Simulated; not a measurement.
**Debugging a calculation of Ti2C**

The input below was meant for crystalline Ti2C, with PBEsol, plane waves and PAW.

```yaml
crystal:
  lattice:
    - [1.540698181, 0.8895225095, 4.8137698526]
    - [-1.540698181, 0.8895225095, 4.8137698526]
    - [0.0, -1.779045019, 4.8137698526]
  atoms:
    - { symbol: Ti, position: [0.24549783, 0.24549783, 0.24549783] }
    - { symbol: Ti, position: [0.75450217, 0.75450217, 0.75450217] }
    - { symbol: C, position: [0.5, 0.5, 0.5] }
basis:
  ecutwfc: 420
kpoints:
  mp_grid: { grid: [18, 18, 18] }
hamiltonian:
  xc: pbesol
scf:
  occupations: { method: fixed }
output:
  forces: true
  stress: true
  eigenvalues: true
```

Command:

```bash
dft run input.yaml --threads 1 --pin off --max-ram 2560MiB --backend cpu --events-out ev --progress --plain --runs-dir out
```

From the log (HF is the Harris–Foulkes energy, dr2 the density residual in eV):

```text
Pseudopotential: C, paw, valence charge 4, recommended cutoff 420 eV (normal)
Crystal: 3 atoms, lattice volume = 39.583 Å³
Basis set: ecut = 420 eV, 785 PW (Γ), FFT grids on a1−a3, a2−a3, a3, exchange–correlation on 48×48×72 points (8 copies of the dense FFT grid, shifted against one another)
Bands: 18, of which v1, the nominal top of the filled ones, is band 14 counted from 1 (13 counted from 0)
Symmetry: 12 space group operations
Space group: R-3m (ITA 166), of the structure as read, at distance tolerance 3.4e-5 Å
k-points: 580 of 5832
PAW frozen core: Ti, regenerated for the run's functional, and the local potential with it (the file was generated under x = pbe(κ = 0.804, μ = 0.2195), c = pbe(β = 0.0667))
PAW frozen core: C, regenerated for the run's functional, and the local potential with it (the file was generated under x = pbe(κ = 0.804, μ = 0.2195), c = pbe(β = 0.0667))
Initial density: superposition of atomic densities, corrected by the library's trained network
SCF iter   1: HF=-5196.540452 eV  Δρ=1.09e-2  dr2=4.38e-2
SCF iter   2: HF=-5196.526181 eV  Δρ=4.71e-3  dr2=8.86e-3
SCF iter   3: HF=-5196.526348 eV  Δρ=3.76e-3  dr2=1.04e-2
SCF iter   4: HF=-5196.524347 eV  Δρ=1.00e-3  dr2=2.12e-4
SCF iter   5: HF=-5196.524351 eV  Δρ=4.11e-4  dr2=2.47e-5
SCF iter   6: HF=-5196.524359 eV  Δρ=4.06e-5  dr2=2.20e-7
SCF iter   7: F=-5196.524359 eV  HF=-5196.524359 eV  Δρ=6.33e-6  dr2=7.36e-9
WARN: a fill by count may have filled part of one level: at k-index 349 the highest filled band, 13.767242 eV, and the lowest empty band, 13.767242 eV, stand 0.000e0 eV apart, within the solve's uncertainty, 3.162e-4 eV. If they are one level, whatever splits it, however little, can move the result …
SCF 1 converged in 7 iterations: F = -5196.524359 eV  dr2 = 7.36e-9
SCF converged after 7 iterations
Free energy (F): -5196.524359 eV
E sigma→0 (E₀):  -5196.524359 eV
Fermi energy:    13.830976 eV
--- Forces (eV/Å), atoms counted from 1 ---
  atom   1  Ti     0.00000000    -0.00000000    -0.10790414
  atom   2  Ti     0.00000000     0.00000000     0.10790414
  atom   3  C      0.00000000     0.00000000    -0.00000000
--- Stress (GPa, compression-positive) ---
       -4.898409       0.000000       0.000000
        0.000000      -4.898409      -0.000000
        0.000000      -0.000000      -3.873553
  P = ⅓ Tr σ = -4.5568 GPa (-45.568 kbar)
```

**Question.** The run converged, but its numbers aren't those of the intended crystal and state. Why?

**Answer.** The fault is fixed occupations on a metal. Bands cross the Fermi level, so no fixed count of filled bands holds at every k-point. The cure is a smearing.

Fix:

```diff
 scf:
-  occupations: { method: fixed }
+  occupations: { method: gaussian, width: 0.1 }
```

With the mended input the run converges and gives a largest force of 0.199 eV/Å, a pressure of -4.69 GPa. The faulty run's energy lay 21.7 meV per atom higher. The faulty run also carried warnings: band overlap at count; metallic iterate.

The mended run took 24 s on 1 thread of Arm Neoverse V1, on a shared host, peak memory 0.57 GiB.